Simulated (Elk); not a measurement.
Core holes on Sn in SnAs

```xyz
2
Lattice="0.0000 2.8405 2.8405 2.8405 0.0000 2.8405 2.8405 2.8405 0.0000" Properties=species:S:1:pos:R:3 pbc="T T T"
Sn    0.0000    0.0000    0.0000
As    2.8405    2.8405    2.8405
```

The cell is entry 9008723 of the Crystallography Open Database, unrelaxed; the entry departs somewhat from later or room-temperature determinations.

Level of theory: DFT with LDA, scalar-relativistic, in Elk 11.2.3 (with local patches); a Γ-centred 8×8×8 k mesh, Fermi–Dirac smearing of 0.082 eV, R·Kmax = 7, lmax = 8, sphere radii Sn 2.65, As 2.44 bohr, no spin polarisation. all-electron APW+lo with Dirac cores.

Spin–orbit coupling is left out of the bands (the Dirac cores keep it), which matters for the heavy atoms. Elk's basis wasn't converged run by run.

Part or all of an electron is taken from a core state of atom 1 (Sn) and put into the lowest empty bands, so the cell stays neutral. The hole repeats at 4.0 Å and is shared by both spins, which makes its energy higher than that of a spin-polarised hole, most of all for deep s shells.

| hole | ground-state level below the Fermi level (eV) | ΔE per electron (eV) | level below the new Fermi level (eV) | valence charge drawn into the sphere (e) |
| --- | --- | --- | --- | --- |
| 0.50 in 3d5/2 | 465.24 | 473.39 | 481.96 | ? |
| 1.00 in 3d5/2 | 465.24 | 481.82 | 498.94 | 0.830 |
| 1.00 in 3d3/2 | 473.93 | 490.76 | 508.12 | 0.831 |

Question: Give the missing entry: row "0.50 in 3d5/2", column "valence charge drawn into the sphere (e)".

Answer: 0.406.

Question: Which two entries should agree by Slater's transition-state argument, and do they?

Answer: The level at half a hole and the energy of the whole hole: 481.96 against 481.82 eV, a difference of 0.14 eV. The whole hole costs 16.6 eV more than the depth of the ground-state level.

Question: What spin–orbit splitting do the two whole holes give?

Answer: 8.93 eV, against 8.69 eV between the ground-state levels.

Question: Replace the atom by Sb (the equivalent core). How alike is the screening?

Answer: The sphere gains 0.878 e over the ground state, against 0.830 e of valence charge with the whole hole.

The f density of states in the atom's sphere (states/eV, from each run's Fermi level), which dipole absorption from the hole's shell reaches:

```tsv
E (eV)	ground state	whole hole	Z+1
-1.0	0.006	0.004	0.004
-0.5	0.003	0.002	0.002
0.0	0.003	0.000	0.000
0.5	0.004	0.002	0.002
1.0	0.002	0.006	0.006
1.5	0.000	0.006	0.006
2.0	0.003	0.006	0.006
2.5	0.008	0.009	0.009
3.0	0.008	0.012	0.012
3.5	0.011	0.018	0.017
4.0	0.011	0.022	0.021
4.5	0.014	0.018	0.018
5.0	0.022	0.018	0.018
5.5	0.019	0.019	0.018
6.0	0.016	0.014	0.013
6.5	0.020	0.018	0.016
7.0	0.017	0.016	0.015
7.5	0.017	0.013	0.013
8.0	0.020	0.017	0.017
8.5	0.012	0.021	0.020
9.0	0.013	0.026	0.025
9.5	0.022	0.034	0.033
```

Time and hardware: 5 timed runs behind this (inputs of 2 atoms) needed 36 to 42 s of wall time each (median 41 s), on one thread of Intel Xeon Platinum 8175M (Skylake/Cascade Lake). Launch command: `OMP_NUM_THREADS=1 elk`. The hosts were shared with other jobs, which can slow a run.
